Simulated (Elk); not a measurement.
# TiAu: band structure with PBEsol

TiAu:

```
CELL_PARAMETERS angstrom
2.98648 0.00000 0.00000
-1.49324 2.58636 0.00000
0.00000 0.00000 4.55402
ATOMIC_POSITIONS crystal
Au 0.33333 0.66667 0.50000
Ti 0.00000 0.00000 0.00000
```

Measurements of this composition are mostly on another form, of space group No. 51.

| Quantity | Value |
| --- | --- |
| Program | Elk 11.2.3 (patched build) |
| Task | band structure |
| Functional | PBEsol |
| Potentials or basis | APW+lo |
| rgkmax | 8 |
| k mesh | 10 × 10 × 6 |
| Occupations | fermi-dirac, width 0.05 eV |
| Spin | no spin polarisation |
| Band path | G-M-K-G-A-L-H-A |
| tasks | [0, 21] |
| Muffin-tin radii | Au 2.65, Ti 2.27 bohr |
| gmaxvr | 14 |
| lmaxapw | 10 |
| lmaxo | 10 |
| nrmtscf | 1.5 |
| nempty | 8 |
| epspot | 1e-06 |
| epsengy | 1e-05 |
| maxscl | 120 |
| tforce | yes |

| Quantity | Value |
| --- | --- |
| Band gap along the path | none (metal or under the smearing width) |
| Density of states at the Fermi level | 3.34 states/eV per cell |

Levels at the corners of the path, in eV from the Fermi level:
| point | band 18 | band 19 | band 20 | band 21 | band 22 | band 23 | band 24 | band 25 | band 26 | band 27 |
| --- | --- | --- | --- | --- | --- | --- | --- | --- | --- | --- |
| Γ | -4.68 | -3.73 | -3.73 | -0.94 | 0.07 | 0.82 | 0.82 | 2.20 | 2.20 | 6.42 |
| M | -4.29 | -2.55 | -2.24 | -0.67 | -0.43 | 0.63 | 2.23 | 3.13 | 4.14 | 7.19 |
| K | -4.92 | -4.79 | -0.22 | -0.17 | -0.08 | 1.11 | 1.60 | 3.02 | 4.21 | 4.78 |
| Γ | -4.68 | -3.73 | -3.73 | -0.94 | 0.07 | 0.82 | 0.82 | 2.20 | 2.20 | 6.42 |
| A | -4.74 | -4.73 | -3.77 | -3.77 | -0.14 | 1.09 | 1.09 | 2.18 | 2.18 | 12.78 |
| L | -4.05 | -2.56 | -1.49 | -1.22 | 0.50 | 0.79 | 1.36 | 2.60 | 3.13 | 4.67 |
| H | -4.75 | -4.73 | -0.61 | -0.60 | -0.27 | 0.35 | 2.10 | 4.12 | 5.10 | 5.92 |
| A | -4.74 | -4.73 | -3.77 | -3.77 | -0.14 | 1.09 | 1.09 | 2.18 | 2.18 | 12.78 |

Run time: 84 s on 2 threads of Arm Neoverse V2, on a shared host, peak memory 0.15 GiB.

Caveat: spin-orbit coupling is left out, which moves the levels of the heavy elements; some core charge leaks from the spheres.
